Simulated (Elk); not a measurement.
An Elk run on TiRu with settings drawn from a wide range, so not all are converged; totals and levels move with the basis, and no second program has checked them. All numbers below come from Elk 11.2.3 with local patches, DFT, AM05, all-electron APW+lo, Dirac cores, scalar-relativistic bands with second-variational spin-orbit coupling. Elk's input is in atomic units.

Command: `OMP_NUM_THREADS=1 elk` The run took 0.02 s on 1 thread of Arm Neoverse V1 (shared host), peak memory 0.04 GiB.

```
tasks
  0
  110
  115
  21

xctype
  30

rgkmax
  7.5

gmaxvr
  12

lmaxapw
  12

lmaxo
  6

lmaxi
  3

nrmtscf
  1

nempty
  4

epspot
  1e-05

epsengy
  1e-05

maxscl
  100

swidth
  0.0005

stype
  3

lradstp
  4

mixtype
  3

hmaxvr
  4

tforce
  .false.

lorbcnd
  .true.

spinorb
  .true.

sppath
  './'

avec
  5.83906263722 0.00000000000 0.00000000000
  0.00000000000 5.83906263722 0.00000000000
  0.00000000000 0.00000000000 5.83906263722

atoms
  2
  'Ti.in'
  1
  0.000000000000 0.000000000000 0.000000000000   0.000 0.000 0.000
  'Ru.in'
  1
  0.500000000000 0.500000000000 0.500000000000   0.000 0.000 0.000

ngridk
  11 11 11

plot1d
  8 30
  0.0000000000 0.0000000000 0.0000000000
  0.0000000000 0.5000000000 0.0000000000
  0.5000000000 0.5000000000 0.0000000000
  0.0000000000 0.0000000000 0.0000000000
  0.5000000000 0.5000000000 0.5000000000
  0.0000000000 0.5000000000 0.0000000000
  0.5000000000 0.5000000000 0.5000000000
  0.5000000000 0.5000000000 0.0000000000
```

Muffin-tin radii in the species files: Ti 2.22, Ru 2.40 bohr.

Structure from Materials Project entry mp-592 (possibly hypothetical), not relaxed further. The listed cell was then made from it by scaling, straining or moving an atom.

Problem. What does the run give?

Solution. It refused before any iteration.
```
Error(init0): requested spin-polarised run with spin-unpolarised
 exchange-correlation functional
```
